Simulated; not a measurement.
# SnSe2 (P-3m1): further runs, part 2 of 2

The steps go on from the part before.

## (3) Band structure, PBE0

Input file input:

```
crystal:
  lattice:
    - [3.811, 0.0, 0.0]
    - [-1.9055, 3.3004228138, 0.0]
    - [0.0, 0.0, 6.136]
  atoms:
    - { symbol: Sn, position: [0.0, 0.0, 0.0] }
    - { symbol: Se, position: [0.6666666667, 0.3333333333, 0.751] }
    - { symbol: Se, position: [0.3333333333, 0.6666666667, 0.249] }
hamiltonian:
  xc: pbe0
  pseudopotentials: { kind: paw }
kpoints:
  mp_grid: { grid: [6, 6, 4] }
  band_path:
    path:
      - [[0.0, 0.0, 0.0], [0.5, 0.0, 0.0], [0.3333333333, 0.3333333333, 0.0], [0.0, 0.0, 0.0], [0.0, 0.0, 0.5], [0.5, 0.0, 0.5], [0.3333333333, 0.3333333333, 0.5], [0.0, 0.0, 0.5]]
      - [[0.5, 0.0, 0.5], [0.5, 0.0, 0.0]]
      - [[0.3333333333, 0.3333333333, 0.0], [0.3333333333, 0.3333333333, 0.5]]
    npoints: 4
scf:
  occupations: { method: fermi_dirac, width: 0.05 }
  n_extra_bands: 7
output:
  forces: true
  stress: true
  eigenvalues: true
  fatbands: false
```

Potentials or basis: built-in PAW.

Log:

```text
Warning: output.stress: scf.convergence.dr2_threshold = 1e-7 eV (the SCF's general default) is looser than the 3e-10 eV advised for a printed stress (1e-10 eV for each atom of the cell: 3). What an SCF threshold leaves in a stress goes as its square root, and in the free energy as the threshold itself, and one threshold admits the most on a small cell: of the crystals measured, under no hybrid functional and no lock of the moments, on runs that ended without the residual-converged pass, on stresses that held no estimate of that error, the worst erred by over 100 MPa in a component at 1e-7 eV an atom and by under 5 at 1e-10. Set scf.convergence.dr2_threshold to 3e-10 eV or tighter. The threshold is an SCF's pass mark: one that does not reach it within its budget of iterations ends unconverged, or closes short of it on a stop that the run arms, and scf.convergence.dr2_threshold's page says what that costs each kind of run
Warning: output.stress: scf.exx.energy_threshold = 1e-6 eV is looser than the 3e-8 eV advised for a stress under a hybrid functional (1e-8 eV for each atom of the cell: 3). Every SCF of the exchange loop can meet its threshold on dr2 while the loop round them stops early: no threshold on dr2 bounds what that leaves in the stress. Set scf.exx.energy_threshold to 3e-8 eV or tighter. The threshold is the loop's pass mark: a loop that does not reach it within its budget of cycles ends unconverged, and scf.exx.energy_threshold's page has the law
scf.n_extra_bands = 7 over 23 filled bands (N_el = 46.0): the run solves 30 bands
GPUs: using 1 of 1 available (devices: 1).
Engine: dft, x86_64-unknown-linux-gnu
Pseudopotentials: kind: paw
Pseudopotential: Sn, paw, valence charge 14, recommended cutoff 420 eV (normal), Sn.paw
Pseudopotential: Se, paw, valence charge 16, recommended cutoff 420 eV (normal), Se.paw
Functional definition: PBE0
[... 113 lines left out ...]
  atom   1  Sn     0.00000000     0.00000000     0.00000000
  atom   2  Se    -0.00000000    -0.00000000    -0.31140272
  atom   3  Se     0.00000000     0.00000000     0.31140272
  max |Σ_I F_I| component: 1.85e-17 eV/Å
--- Stress (GPa, compression-positive) ---
        2.118949       0.000000      -0.000000
        0.000000       2.118949       0.000000
       -0.000000       0.000000       3.629467
  P = ⅓ Tr σ = 2.6225 GPa (26.225 kbar)
--- Band table (eV; the first three rows and the last of 24) ---
  k-point 0: bands = ["-43.3213", "-43.3213", "-43.3213", "-43.3213", "-43.2841", "-43.2841", "-43.2836", "-43.2836", "-43.2681", "-43.2678", "-16.1670", "-16.1670", "-16.1030", "-16.0891", "-16.0891", "-8.1605", "-6.1838", "0.6180", "6.4796", "6.4796", "6.8527", "6.8527", "7.1968", "9.7435", "11.6758", "13.5333", "13.5333", "17.0658", "17.9217", "17.9217"]
  k-point 1: bands = ["-43.3213", "-43.3213", "-43.3213", "-43.3213", "-43.2841", "-43.2841", "-43.2837", "-43.2837", "-43.2681", "-43.2679", "-16.1671", "-16.1671", "-16.1029", "-16.0891", "-16.0891", "-8.0736", "-6.3697", "1.1027", "5.9819", "6.4176", "6.4176", "6.9449", "6.9449", "10.6034", "11.6890", "13.3741", "13.3741", "17.3595", "17.5801", "17.5801"]
  k-point 2: bands = ["-43.3213", "-43.3213", "-43.3213", "-43.3213", "-43.2839", "-43.2839", "-43.2839", "-43.2839", "-43.2681", "-43.2679", "-16.1671", "-16.1671", "-16.1029", "-16.0891", "-16.0891", "-7.9685", "-6.5672", "1.7408", "4.9208", "6.3725", "6.3725", "7.0218", "7.0218", "11.1888", "11.6566", "13.2247", "13.2247", "17.1523", "17.3267", "17.3267"]
  k-point 23: bands = ["-43.3210", "-43.3210", "-43.3210", "-43.3210", "-43.2840", "-43.2840", "-43.2839", "-43.2838", "-43.2678", "-43.2678", "-16.1940", "-16.1940", "-16.0837", "-16.0837", "-16.0690", "-5.7743", "-5.7743", "-0.8246", "2.5687", "2.5687", "3.1258", "6.8193", "6.8193", "11.3822", "13.5912", "13.5912", "15.2375", "17.2236", "18.0089", "18.0810"]
```

Wall time 74 s (1 × NVIDIA H100 80GB HBM3 with 2 threads of AMD EPYC 7R13 (Zen 3), shared host); peak memory 3.1 GiB.

Results:

```
Free energy             : -16969.5777 eV
Pressure                : 2.6 GPa
Largest force           : 0.311 eV/Å
Band gap on the k mesh  : 2.20 eV, indirect (least direct gap 2.55 eV)
Band gap along the path : 2.11 eV, indirect (least direct gap 2.55 eV)
```

Forces in eV/Å, atoms in the order of the input:
```
Sn   0.000  0.000  0.000
Se   0.000  0.000 -0.311
Se   0.000  0.000  0.311
```

Stress tensor (GPa, compression positive):
```
2.12 0.00 0.00
0.00 2.12 0.00
0.00 0.00 3.63
```

Levels at the corners of the path, in eV from the valence-band top:
| point | band 21 | band 22 | band 23 | band 24 | band 25 | band 26 |
| --- | --- | --- | --- | --- | --- | --- |
| Γ | -0.40 | -0.40 | -0.06 | 2.49 | 4.42 | 6.28 |
| M | -2.97 | -1.30 | -0.33 | 2.46 | 5.32 | 6.96 |
| K | -3.72 | -1.72 | -1.72 | 2.83 | 8.48 | 8.48 |
| Γ | -0.40 | -0.40 | -0.06 | 2.49 | 4.42 | 6.28 |
| A | -0.88 | -0.24 | -0.24 | 3.93 | 4.40 | 5.97 |
| L | -2.21 | -0.93 | -0.76 | 2.18 | 5.79 | 6.42 |
| H | -4.13 | -0.44 | -0.44 | 4.12 | 6.33 | 6.33 |
| A | -0.88 | -0.24 | -0.24 | 3.93 | 4.40 | 5.97 |
| L | -2.21 | -0.93 | -0.76 | 2.18 | 5.79 | 6.42 |
| M | -2.97 | -1.30 | -0.33 | 2.46 | 5.32 | 6.96 |
| K | -3.72 | -1.72 | -1.72 | 2.83 | 8.48 | 8.48 |
| H | -4.13 | -0.44 | -0.44 | 4.12 | 6.33 | 6.33 |

Caveat: the k mesh misses the band edges, so the gap on the mesh is wider than the one along the path; spin-orbit coupling is left out, which moves the levels of the heavy elements; this functional lacks dispersion, which binds the layers, so the pressure and a relaxed spacing across them are unreliable; the PAW data sets come from PBE, with cores solved anew for the run's functional, which leaves a small shift of forces and pressure; the thresholds are loose for stress.
